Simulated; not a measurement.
## Does relaxation matter for the field gradients of ZrO2?

Start: a COD entry.

Space group P2_1/c (No. 14); a = 5.1505, b = 5.2116, c = 5.3173 Å, β = 99.23°.

| site | Wyckoff | site symmetry | x | y | z |
| --- | --- | --- | --- | --- | --- |
| Zr | 4e | 1 | 0.2754 | 0.0395 | 0.2083 |
| O5 | 4e | 1 | 0.0700 | 0.3317 | 0.3447 |
| O9 | 4e | 1 | 0.4496 | 0.7569 | 0.4792 |

One atom of each set is listed.

The numbers come from a DFT calculation (PBE, plane waves and PAW (field gradients read without the response of the frozen cores, which leaves them typically 4 to 6 % off), scalar-relativistic, 420 eV cutoff, Γ-centred 5×5×5 k-points, Fermi–Dirac smearing 0.02 eV).

The largest force at the start is 0.23 eV/Å. Relaxing the ions at fixed cell moves them by 0.031 Å at most (atom 5, O) and 0.021 Å rms. End positions:

Zr (0.2766, 0.0423, 0.2097)
O5 (0.0705, 0.3363, 0.3412)
O9 (0.4483, 0.7577, 0.4791)

| site | moved (Å) | first shell before | first shell after | V_zz before (10²¹ V/m²) | η before |
| --- | --- | --- | --- | --- | --- |
| Zr | 0.017 | 7 O at 2.05–2.27 Å | 7 O at 2.05–2.25 Å | 5.23 | 0.22 |
| O5 | 0.031 | 3 Zr at 2.05–2.16 Å | 3 Zr at 2.05–2.17 Å | 1.18 | 0.48 |
| O9 | 0.008 | 4 Zr at 2.15–2.27 Å | 4 Zr at 2.15–2.25 Å | 1.06 | 0.65 |

Task: What are V_zz and η after the relaxation?

Result: 

```tsv
site	V_zz after	η after	change of V_zz
Zr	5.48	0.11	+0.25
O5	1.11	0.79	-0.07
O9	1.12	0.79	+0.06
```

The largest change of V_zz is on Zr, from 5.23 to 5.48. In per cent, |V_zz| changes by +5 on Zr, -6 to +6 on O (all sites that start above 0.5). Where |V_zz| stays above 0.1, η moves most on O5, from 0.48 to 0.79.

At this cell the principal stresses reach 5 GPa in size with PBE, which can matter for small gradients. Without spin–orbit coupling (the program notes it for Zr) the gradients can shift by some per cent, and by up to a factor of two, as the program warns.

Time and hardware: of two timed runs behind this (inputs of 12 atoms), the shorter took 12 s of wall time and the longer 43 s, on one thread of AMD EPYC 9R14 (Zen 4). Launch command: `dft run input.yaml --threads 1 --pin off --max-ram 3072MiB --backend cpu --events-out ev --progress --plain --runs-dir out`. The hosts were shared, and the program was a development build.
